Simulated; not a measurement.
V:

```xyz
1
Lattice="-1.5144 1.5144 1.5144 1.5144 -1.5144 1.5144 1.5144 1.5144 -1.5144" Properties=species:S:1:pos:R:3 pbc="T T T"
V     0.0000    0.0000    0.0000
```

Base run:

| Item | Value |
| --- | --- |
| Program | unnamed code |
| Functional | PBE |
| Potentials or basis | all-electron LAPW, scalar-relativistic |
| Cutoff | 258 eV (chosen from the basis error) |
| Basis error allowed | 0.001 eV/atom |
| k mesh | 12 × 12 × 12 |
| Occupations | fermi-dirac, width 0.05 eV |
| Spin | collinear spin, ferromagnetic start |
| Starting moments | [2.0] μB |

Its results: pressure -5.4 GPa; net moment 0.00 μB per cell.

Question: The run is repeated on the same cell with these changes: functional from PBE to r2SCAN. What comes out?

Answer: Pressure -6.7 GPa; net moment 0.55 μB per cell; site moments V +0.50 μB.

Caveats: the starting moments weren't kept (some runs).

Wall-clock times: PBE band structure, 6.4 s; r2SCAN band structure, 13 s. They ran on 2 threads of Arm Neoverse V2. Each time covers all that its run computed. The hosts were shared, and the program was a development build.
